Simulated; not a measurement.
The following input was run with an electronic-structure code.

```yaml
crystal:
  lattice:
    - [3.0832930754, 0.0, 0.0]
    - [-1.5416465377, 6.2271000396, 0.0]
    - [0.0, 0.0, 25.1735049156]
  atoms:
    - { symbol: O, position: [0.9604905233, 0.9209810466, 0.2979322913] }
    - { symbol: Ga, position: [0.2246658324, 0.4493316648, 0.3197247885] }
    - { symbol: O, position: [0.6444627431, 0.2889254863, 0.3313880035] }
    - { symbol: Ga, position: [0.4884111071, 0.9768222142, 0.3444285456] }
    - { symbol: O, position: [0.3341909123, 0.6683818245, 0.3719870078] }
    - { symbol: O, position: [0.001184423, 0.002368846, 0.4011740337] }
    - { symbol: Ga, position: [0.8469642282, 0.6939284564, 0.4287324959] }
    - { symbol: O, position: [0.6909125921, 0.3818251843, 0.441773038] }
    - { symbol: Ga, position: [0.1107095029, 0.2214190058, 0.4534362531] }
    - { symbol: O, position: [0.374884812, 0.7497696239, 0.4752287502] }
    - { symbol: O, position: [0.0722823017, 0.1445646034, 0.5247712498] }
    - { symbol: Ga, position: [0.3364576108, 0.6729152216, 0.5465637469] }
    - { symbol: O, position: [0.7562545216, 0.5125090431, 0.558226962] }
    - { symbol: Ga, position: [0.6002028855, 0.200405771, 0.5712675041] }
    - { symbol: O, position: [0.4459826907, 0.8919653814, 0.5988259663] }
    - { symbol: O, position: [0.1129762014, 0.2259524029, 0.6280129922] }
    - { symbol: Ga, position: [0.9587560066, 0.9175120132, 0.6555714544] }
    - { symbol: O, position: [0.8027043706, 0.6054087411, 0.6686119965] }
    - { symbol: Ga, position: [0.2225012813, 0.4450025626, 0.6802752115] }
    - { symbol: O, position: [0.4866765904, 0.9733531808, 0.7020677087] }
basis:
  ecutwfc: 420
kpoints:
  mp_grid: { grid: [9, 5, 1] }
hamiltonian:
  xc: pbe
scf:
  occupations: { method: gaussian, width: 0.05 }
output:
  forces: true
  stress: true
  eigenvalues: true
efield:
  axis: 3
  dipole_correction: true
  ramp_width: 0.04
```

Launched with
```bash
dft run input.yaml --threads 4 --pin off --max-ram 8192MiB --backend cpu --events-out ev --progress --plain --runs-dir out
```

Theory: DFT PBE, scalar-relativistic, plane waves, PAW.

Part of what the program printed, abridged (final results; tables in files aren't shown):

```
SCF 1 converged in 9 iterations: F = -37074.441081 eV  dr2 = 2.25e-8
SCF converged after 9 iterations
Free energy (F): -37074.441081 eV
Harris-Foulkes:  -37074.441081 eV  (|F-HF|=1.54e-7)
Internal energy: -37074.437939 eV  (E = F + TS)
E sigma→0 (E₀):  -37074.439510 eV
Entropy (-TS):   -0.003142 eV (-0.157 meV/atom)
Fermi energy:    0.608767 eV
Dipole field:    D = -0.000006 V/Å  (p = -0.000017 e·Å, saw-weighted, corrected)
Work function:   Φ+ = 6.0817 eV   Φ− = 6.0815 eV
Levels:          The Fermi level and band energies are counted from a zero that moves with the ramp; work functions are not
--- Per-component energies (eV) ---
  E_band       = -1691.204734
  E_kinetic    = 3017.088255
  E_local      = -208008.634206  (includes V_loc(G=0)·N_el)
  E_nonlocal   = 4034.625530
  E_hartree    = 102335.073098
  E_xc         = -1418.111910
  E_vxc        = -1570.496725  (∫ρ·V_xc dr)
  E_paw        = -17875.539559  (= ΣΔE_a)
  E_vpaw       = -3833.983999  (= ΣTr[D̂ρ^β])
  E_aug_tail   = 0.028350  (compensation charges beyond the density's cutoff)
  E_efield     = 0.000000  (sawtooth field / dipole correction)
  E_vefield    = 0.000000  (∫n·V_field dr)
  E_ewald      = 80841.032503
  E_smearing   = -0.003142  (= −TS)
--- Forces (eV/Å), atoms counted from 1 ---
  atom   1  O      0.00005952     0.00061876     0.84297330
  atom   2  Ga     0.00010531     0.44924940     1.58940175
  atom   3  O     -0.00022225     1.43004993    -1.26851627
  atom   4  Ga    -0.00007260    -1.32702663    -1.94285178
  atom   5  O      0.00016189    -0.86374905     0.09375593
  atom   6  O     -0.00003589     0.36868978     0.68913098
  atom   7  Ga    -0.00001658     0.15179407     0.03241819
  atom   8  O      0.00002560     0.02628067    -0.09025778
  atom   9  Ga     0.00000146    -0.21737657     0.04201837
  atom  10  O      0.00000520    -0.04821403    -0.12158407
  atom  11  O     -0.00000520     0.04821217     0.12158341
  atom  12  Ga    -0.00000145     0.21737671    -0.04201701
  atom  13  O     -0.00002563    -0.02627968     0.09025702
  atom  14  Ga     0.00001654    -0.15179428    -0.03241842
  atom  15  O      0.00003574    -0.36869024    -0.68913073
  atom  16  O     -0.00016200     0.86374983    -0.09375470
  atom  17  Ga     0.00007319     1.32703087     1.94285818
  atom  18  O      0.00022223    -1.43005075     1.26851721
  atom  19  Ga    -0.00010529    -0.44924937    -1.58940396
  atom  20  O     -0.00005741    -0.00062323    -0.84298055
--- Stress (GPa, compression-positive) ---
       -1.267366      -0.000378      -0.000049
       -0.000378      -0.621307      -0.712345
       -0.000049      -0.712346      -0.281624
  P = ⅓ Tr σ = -0.7234 GPa (-7.234 kbar)
--- Band table (eV; the first three rows and the last of 23) ---
  k-point 0: bands = ["-19.2440", "-19.2142", "-18.7340", "-18.5263", "-18.0662", "-18.0381", "-17.6612", "-17.6279", "-17.5286", "-17.4678", "-15.3595", "-15.3582", "-14.6598", "-14.6598", "-14.5645", "-14.5638", "-14.4764", "-14.4760", "-14.3927", "-14.3927", "-14.2004", "-14.1972", "-13.3727", "-13.3724", "-13.3663", "-13.3082", "-13.2537", "-13.2528", "-13.2194", "-13.2161", "-13.1024", "-13.0990", "-13.0522", "-13.0519", "-13.0326", "-12.9961", "-12.9948", "-12.9846", "-12.9842", "-12.8379", "-12.7986", "-12.5768", "-12.4248", "-12.4245", "-12.4014", "-12.3953", "-12.3575", "-12.3564", "-12.3091", "-12.3091", "-12.1758", "-12.1597", "-7.1284", "-6.6091", "-6.0664", "-5.9001", "-5.4009", ...
  k-point 1: bands = ["-19.2105", "-19.1872", "-18.7199", "-18.5368", "-18.1554", "-18.0738", "-17.6392", "-17.6041", "-17.5540", "-17.4471", "-15.3618", "-15.3604", "-14.6599", "-14.6599", "-14.5620", "-14.5613", "-14.4776", "-14.4771", "-14.3927", "-14.3927", "-14.2209", "-14.2183", "-13.3758", "-13.3739", "-13.3721", "-13.3147", "-13.2658", "-13.2505", "-13.2196", "-13.2162", "-13.1346", "-13.1080", "-13.0599", "-13.0524", "-13.0517", "-13.0404", "-12.9945", "-12.9925", "-12.9786", "-12.8541", "-12.7211", "-12.4908", "-12.4249", "-12.4246", "-12.4057", "-12.4010", "-12.3520", "-12.3500", "-12.3087", "-12.3086", "-12.1194", "-12.0971", "-7.0789", "-6.5688", "-5.9926", "-5.9554", "-5.4741", ...
  k-point 2: bands = ["-19.1475", "-19.1388", "-18.6790", "-18.5865", "-18.2593", "-18.1506", "-17.6126", "-17.5826", "-17.5777", "-17.4251", "-15.3656", "-15.3640", "-14.6600", "-14.6600", "-14.5577", "-14.5567", "-14.4795", "-14.4789", "-14.3928", "-14.3928", "-14.2528", "-14.2516", "-13.3919", "-13.3792", "-13.3731", "-13.3308", "-13.2755", "-13.2539", "-13.2199", "-13.2163", "-13.1700", "-13.1334", "-13.0913", "-13.0623", "-13.0524", "-13.0515", "-12.9917", "-12.9892", "-12.9723", "-12.8862", "-12.6225", "-12.4272", "-12.4250", "-12.4247", "-12.4045", "-12.3835", "-12.3480", "-12.3439", "-12.3079", "-12.3079", "-12.0179", "-11.9996", "-6.9551", "-6.5752", "-6.1707", "-5.8846", "-5.2370", ...
  k-point 22: bands = ["-18.8192", "-18.8181", "-18.0236", "-17.9241", "-17.8676", "-17.8363", "-17.6078", "-17.5764", "-17.4527", "-17.4515", "-15.2285", "-15.2285", "-14.5763", "-14.5763", "-14.5189", "-14.5189", "-14.4766", "-14.4764", "-14.2904", "-14.2902", "-13.9755", "-13.9753", "-13.2802", "-13.2436", "-13.2137", "-13.2132", "-13.2027", "-13.1721", "-13.1372", "-13.1322", "-13.1046", "-13.0913", "-13.0664", "-13.0396", "-13.0111", "-12.9921", "-12.9487", "-12.9412", "-12.6780", "-12.5690", "-12.5053", "-12.4598", "-12.4134", "-12.4130", "-12.3832", "-12.3815", "-12.3272", "-12.2998", "-12.1906", "-12.1832", "-11.6219", "-11.6131", "-7.2210", "-7.1510", "-6.8386", "-6.6198", "-6.4401" ...
```

The calculation finished and met its thresholds.

It took 44 s on 4 threads of Arm Neoverse V1, on a shared host, peak memory 1.8 GiB.